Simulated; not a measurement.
Write the native input for the program that does the following.

```
Task                                : band structure
Functional                          : PBE
Potentials or basis                 : PseudoDojo standard (PBE files)
Cutoff                              : 1143 eV
Density cutoff                      : 4572 eV
k mesh                              : 8 × 8 × 8
Occupations                         : fermi-dirac, width 0.05 eV
Spin                                : no spin polarisation
Path                                : [["G", "L", "B1"], ["B", "Z", "G", "X"], ["Q", "F", "P1", "Z"], ["L", "P"]]
Points for each segment of the path : 14
```

SbAs:

```
CELL_PARAMETERS angstrom
2.03271 1.17359 3.71659
-2.03271 1.17359 3.71659
0.00000 -2.34718 3.71659
ATOMIC_POSITIONS crystal
Sb 0.77090 0.77090 0.77090
As 0.22910 0.22910 0.22910
```

The cell is a database's computed one.

These files were run (other wordings do the same):

input.yaml

```yaml
crystal:
  lattice:
    - [2.0327141219, 1.1735880455, 3.7165943]
    - [-2.0327141219, 1.1735880455, 3.7165943]
    - [0.0, -2.3471760909, 3.7165943]
  atoms:
    - { symbol: Sb, position: [0.77090159, 0.77090159, 0.77090159] }
    - { symbol: As, position: [0.22910041, 0.22910041, 0.22910041] }
hamiltonian:
  xc: pbe
  pseudopotentials: { kind: nc, accuracy: standard }
kpoints:
  mp_grid: { grid: [8, 8, 8] }
  band_path:
    path:
      - [[0.0, 0.0, 0.0], [0.5, 0.0, 0.0], [0.5, 0.2331403558, -0.2331403558]]
      - [[0.7668596442, 0.5, 0.2331403558], [0.5, 0.5, 0.5], [0.0, 0.0, 0.0], [0.3665701779, 0.0, -0.3665701779]]
      - [[0.6334298221, 0.3665701779, 0.0], [0.5, 0.5, 0.0], [0.6334298221, 0.6334298221, 0.2331403558], [0.5, 0.5, 0.5]]
      - [[0.5, 0.0, 0.0], [0.7668596442, 0.3665701779, 0.3665701779]]
    npoints: 14
scf:
  occupations: { method: fermi_dirac, width: 0.05 }
  n_extra_bands: 6
output:
  forces: true
  stress: true
  eigenvalues: true
  fatbands: false
  write_density: true
  write_potential: true
  elf: true
  volumetric_format: npy
```

Potentials or basis: PseudoDojo standard (PBE files).

Launch:

```bash
$ dft run input.yaml --threads 2 --pin off --max-ram 5120MiB --backend cpu --events-out ev --progress --plain --runs-dir out
```

It gave:

The pressure is 1.1 GPa. The largest force is 0.170 eV/Å and the band gap on the k mesh is none (metal or under the smearing width).

Caveat: spin-orbit coupling is left out, which moves the levels of the heavy elements.

Run time: 16 s on 2 threads of AMD EPYC 7B13 (Zen 3) (shared host), peak memory 0.74 GiB.
